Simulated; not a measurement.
## Bands of NaYbS2

```xyz
4
Lattice="1.9550 1.1287 6.6667 -1.9550 1.1287 6.6667 0.0000 -2.2574 6.6667" Properties=species:S:1:pos:R:3 pbc="T T T"
Na    0.0000    0.0000   10.0000
Yb    0.0000    0.0000    0.0000
S     0.0000    0.0000    5.2000
S     0.0000    0.0000   14.8000
```

Atom numbers follow the list: Na1, Yb2, S3, S4.

The cell is COD entry 1537918, as deposited and not checked against the literature; nothing was relaxed.

Where the f shell is localised, expect the real compound to differ from this run without U.

Spin–orbit coupling is left out, though it moves levels of the heavy atoms by tenths of an eV or more.

These are results of DFT, PBE, all-electron LAPW, scalar-relativistic, not measurements.

Sampling and basis: a Γ-centred 12×12×12 k mesh, Fermi–Dirac smearing of 0.05 eV, basis error target 1 meV/atom, no spin polarisation.

Points in fractions of the reciprocal vectors of this cell: Γ (0, 0, 0), T (0.5, 0.5, 0.5), H2 (0.814, 0.186, 0.5), H0 (0.5, -0.186, 0.186), L (0.5, 0, 0), S0 (0.343, -0.343, 0), S2 (0.657, 0, 0.343), F (0.5, 0, 0.5). The path joins them by straight lines in the order Γ–T–H2–H0–L–Γ–S0–S2–F; legs that retrace an earlier one aren't tabulated. Energies are in eV from the Fermi level.

Metal or insulator at this level of theory?

No gap opens: metallic or semimetallic.

Tabulate bands 33 to 39, counted from the lowest band of the run, along the path.


| k (1/Å) | point | band 33 | band 34 | band 35 | band 36 | band 37 | band 38 | band 39 |
| --- | --- | --- | --- | --- | --- | --- | --- | --- |
| 0.00 | Γ | -0.32 | 0.29 | 0.41 | 0.41 | 3.89 | 4.44 | 4.44 |
| 0.12 |  | -0.32 | 0.19 | 0.40 | 0.40 | 4.06 | 4.45 | 4.45 |
| 0.24 |  | -0.32 | 0.00 | 0.38 | 0.38 | 4.29 | 4.47 | 4.47 |
| 0.35 |  | -0.32 | -0.13 | 0.36 | 0.36 | 4.28 | 4.49 | 4.49 |
| 0.47 | T | -0.33 | -0.17 | 0.35 | 0.35 | 4.25 | 4.49 | 4.49 |
| 0.72 |  | -0.32 | -0.09 | -0.03 | 0.16 | 4.23 | 4.39 | 5.16 |
| 0.98 |  | -0.31 | -0.27 | -0.21 | -0.02 | 3.93 | 4.27 | 5.49 |
| 1.23 |  | -0.35 | -0.28 | -0.28 | -0.18 | 4.16 | 4.17 | 6.32 |
| 1.48 | H2 | -0.39 | -0.29 | -0.29 | -0.28 | 4.44 | 5.00 | 5.82 |
| 1.56 |  | -0.39 | -0.30 | -0.28 | -0.28 | 4.46 | 5.16 | 5.65 |
| 1.65 |  | -0.39 | -0.30 | -0.28 | -0.28 | 4.47 | 5.40 | 5.41 |
| 1.73 |  | -0.39 | -0.30 | -0.28 | -0.28 | 4.46 | 5.16 | 5.65 |
| 1.81 | H0 | -0.39 | -0.29 | -0.29 | -0.28 | 4.44 | 5.00 | 5.82 |
| 1.96 |  | -0.39 | -0.31 | -0.29 | -0.28 | 4.74 | 5.19 | 5.64 |
| 2.11 |  | -0.37 | -0.28 | -0.28 | -0.26 | 4.21 | 5.48 | 5.88 |
| 2.26 |  | -0.36 | -0.28 | -0.23 | -0.16 | 3.58 | 5.91 | 6.07 |
| 2.41 | L | -0.36 | -0.28 | -0.21 | -0.07 | 3.30 | 6.07 | 6.30 |
| 2.65 |  | -0.36 | -0.29 | -0.18 | -0.06 | 3.42 | 5.82 | 6.17 |
| 2.88 |  | -0.32 | -0.29 | 0.02 | 0.04 | 3.76 | 4.96 | 5.57 |
| 3.12 |  | -0.31 | 0.00 | 0.26 | 0.26 | 4.16 | 4.44 | 4.79 |
| 3.35 | Γ | -0.32 | 0.29 | 0.41 | 0.41 | 3.89 | 4.44 | 4.44 |
| 3.63 |  | -0.31 | -0.07 | 0.18 | 0.25 | 4.34 | 4.47 | 4.62 |
| 3.90 |  | -0.30 | -0.29 | -0.21 | -0.07 | 4.53 | 4.58 | 5.32 |
| 4.18 |  | -0.37 | -0.30 | -0.29 | -0.28 | 4.76 | 5.00 | 5.41 |
| 4.45 | S0 | -0.39 | -0.30 | -0.28 | -0.28 | 4.47 | 5.40 | 5.41 |
| 4.53 |  | -0.39 | -0.30 | -0.29 | -0.28 | 4.52 | 5.26 | 5.55 |
| 4.61 |  | -0.39 | -0.30 | -0.29 | -0.28 | 4.54 | 5.19 | 5.61 |
| 4.69 |  | -0.39 | -0.30 | -0.29 | -0.28 | 4.52 | 5.26 | 5.55 |
| 4.77 | S2 | -0.39 | -0.30 | -0.28 | -0.28 | 4.47 | 5.40 | 5.41 |
| 4.90 |  | -0.37 | -0.31 | -0.28 | -0.23 | 3.93 | 5.39 | 5.65 |
| 5.02 |  | -0.36 | -0.28 | -0.28 | -0.17 | 3.40 | 5.31 | 5.68 |
| 5.15 |  | -0.36 | -0.28 | -0.17 | -0.13 | 2.97 | 5.26 | 5.32 |
| 5.28 | F | -0.37 | -0.28 | -0.12 | -0.10 | 2.79 | 5.18 | 5.26 |

Run time: the run behind this (4 atoms in its input) needed 1.7 min of wall time on one thread (processor not recorded). The program was a development build.
